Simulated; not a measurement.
WO3 (Pm-3m) from a database structure, relaxed with r2SCAN. It is cubic, Pm-3m (No. 221); a = 3.796 Å in the conventional setting, 13.68 Å³ an atom. W has 6 O at 1.90 Å; O has 2 W at 1.90 Å.

```xyz
4
Lattice="3.7964 0.0000 0.0000 0.0000 3.7964 0.0000 0.0000 0.0000 3.7964" Properties=species:S:1:pos:R:3 pbc="T T T"
W     0.0000    0.0000    0.0000
O     0.0000    0.0000    1.8982
O     0.0000    1.8982    0.0000
O     1.8982    0.0000    0.0000
```

3 runs of the program on this cell differ in the functional (and in the settings that go with it). Levels are in eV from each run's valence top; v1 is the last filled band, c1 the first empty one.

Run A, mean stress -2.9 GPa (compression positive):
```
point     v5     v3     v1    c1    c2    c3
    Γ  -1.25  -1.10  -1.10  1.68  1.68  1.68
    X  -2.94  -1.59  -1.13  1.74  5.52  5.52
    M  -3.77  -2.07  -0.01  5.55  5.55  7.11
    R  -5.89   0.00   0.00  7.14  7.14  7.14
```

Run B, mean stress -10.1 GPa (compression positive):
```
point     v5     v3     v1     c1     c2     c3
    Γ  -1.48  -1.22  -1.22   9.34   9.34   9.34
    X  -3.56  -1.92  -1.28   9.43  13.77  13.77
    M  -4.16  -2.49  -0.02  13.81  13.81  15.91
    R  -6.90   0.00   0.00  15.97  15.97  15.97
```

Run C, mean stress +5.7 GPa (compression positive):
```
point     v5     v3     v1    c1    c2    c3
    Γ  -1.18  -1.04  -1.04  0.65  0.65  0.65
    X  -2.66  -1.48  -1.06  0.71  4.16  4.16
    M  -3.51  -1.92  -0.01  4.18  4.18  5.55
    R  -5.42   0.00   0.00  5.57  5.57  5.57
```

**Question.** Match the runs to PBE, HSE06, Hartree-Fock.

**Answer.** A is HSE06, B is Hartree-Fock, C is PBE. In order of the gap: PBE 0.65, HSE06 1.68, Hartree-Fock 9.34 eV.

Spin-unpolarised throughout; all numbers are computed.

Spin-orbit coupling is left out, which matters wherever the heavy atoms make up the band edges.

The program warns that its thresholds are loose for a hybrid's stress.

The meshes of the hybrids are coarse, so their gaps aren't converged to the digits shown.

Cost: 5 timed runs behind this (inputs of 4 atoms) took 1.6 to 26 s of wall time each (median 7.9 s), on 2 threads of Arm Neoverse V1. Of these: PBE band structure, 1.6 s; PBE relaxation, 4.3 s; r2SCAN relaxation, 7.9 s; HSE06 single point, 22 s. Launch command: `dft run input.yaml --threads 2 --pin off --max-ram 2211MiB --backend cpu --events-out ev --progress --plain --runs-dir out`. The times give a sense of scale, and aren't a controlled comparison. The hosts were shared, so the times are rough. The program was a development build.
